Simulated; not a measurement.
# EuGe2 (P-3m1): zero-pressure volume and bulk modulus with PBEsol + D3(BJ)

One table from this session's results is given with a row withheld; the runs are named, their logs left out.

Method: DFT PBEsol + D3(BJ) with U = 6 eV on Eu 4f, scalar-relativistic, plane waves, PAW.

3 further runs of the same task are left out: 1 that didn't finish, 2 set aside as unsound or not needed.

## The structure to begin with

Symmetry: P-3m1, No. 164, trigonal system. The conventional cell has a = 4.125 Å, b = 4.125 Å, c = 4.790 Å, α = 90.00°, β = 90.00°, γ = 120.00°. Around Eu (site symmetry -3m) lie 6 Ge at 3.07 Å. Around Ge (site symmetry 3m) lie 3 Ge at 2.56 Å.

As a file:

```xyz
3
Lattice="4.1249 0.0000 0.0000 -2.0624 3.5722 0.0000 0.0000 0.0000 4.7899" Properties=species:S:1:pos:R:3 pbc="T T T"
Eu    0.0000    0.0000    0.0000
Ge    2.0624    1.1907    2.8592
Ge    0.0000    2.3815    1.9307
```

An earlier run on this cell at PBE+U (U_eff = 6 eV on Eu 4f) gave 3.09 GPa at 23.526 Å³/atom (6×6×6 mesh), no gap, moments in the atoms' spheres Eu 6.88 μB. The cell is compressed at this level.

Set-up of the first run:

Input file input.yaml:

```yaml
crystal:
  lattice:
    - [4.1248579836, -1.0e-10, 0.0]
    - [-2.0624289917, 3.5722318009, 0.0]
    - [0.0, 0.0, 4.7899114315]
  atoms:
    - { symbol: Eu, position: [0.0, 0.0, 0.0], spin: 7.57 }
    - { symbol: Ge, position: [0.6666666667, 0.3333333333, 0.5969315421] }
    - { symbol: Ge, position: [0.3333333333, 0.6666666667, 0.4030684579] }
basis:
  ecutwfc: 420
  ecutrho_ratio: 4
kpoints:
  mp_grid: { grid: [6, 6, 6] }
hamiltonian:
  xc: pbesol
  dispersion: d3bj
  hubbard: { sites: [{ species: Eu, l: f, u_eff: 6.0 }] }
scf:
  occupations: { method: gaussian, width: 0.05 }
  lower_state_search: "off"
output:
  forces: true
  stress: true
  eigenvalues: true
  populations: true
magnetization:
  spin_polarized: true
relax:
  f_tol: 0.02
  max_steps: 40
  cell: { stress_tol: 0.2, fix: [volume] }
checkpoint:
  read: start.run
  write: ck
  compress: false
  write_wavefunctions: false
  write_every: 100000
```

start.run holds the state of a PBE+U run on this cell.

The run is started by

```bash
$ dft run input.yaml --threads 4 --pin off --max-ram 6144MiB --backend cpu --events-out ev --progress --plain --runs-dir out
```

Steps of the session up to this table: At the given cell; Stepping to 23.116 Å³/atom; Stepping to 22.392 Å³/atom; Stepping to 22.363 Å³/atom; Stepping to 22.321 Å³/atom; Volume × 0.98 of the new zero; Volume × 1.02 of the new zero; Volume × 0.96 of the new zero; Volume × 1.04 of the new zero.

One table of the session follows, with a row left open; its other results are not shown here.

It belongs to the step «Energy and pressure against volume». 

```
volume (Å³/atom)  energy (meV/atom)  pressure (GPa)
          21.428               6.42            2.45
          21.875               1.50            1.13
          22.321               0.00            0.07
          22.768                  ?               ?
          23.214               5.47           -1.97
```

Q: Estimate the row for volume (Å³/atom) = 22.768 from the others.

Worked estimate for «energy (meV/atom)». A straight line through the neighbours (22.321, 0.00) and (23.214, 5.47) gives 0.00 + (5.47 − 0.00) × (22.768 − 22.321) / (23.214 − 22.321) = 2.74; a parabola fitted to 3 rows on both sides gives 1.33.

**Answer.** energy (meV/atom): 1.32; pressure (GPa): -1.02. In «energy (meV/atom)» the line misses by +1.42 and the parabola by +0.01.

Limits of these values: Warnings in the runs' records: filled band counts differ across k points.

Cost: 10 of the runs behind this (inputs of 3 atoms) needed 8.1 to 44 s of wall time each (median 12 s), on 4 threads of Arm Neoverse V1. Of these: PBE+U fixed-volume relaxation, 44 s. The hosts were shared, and the program was a development build.
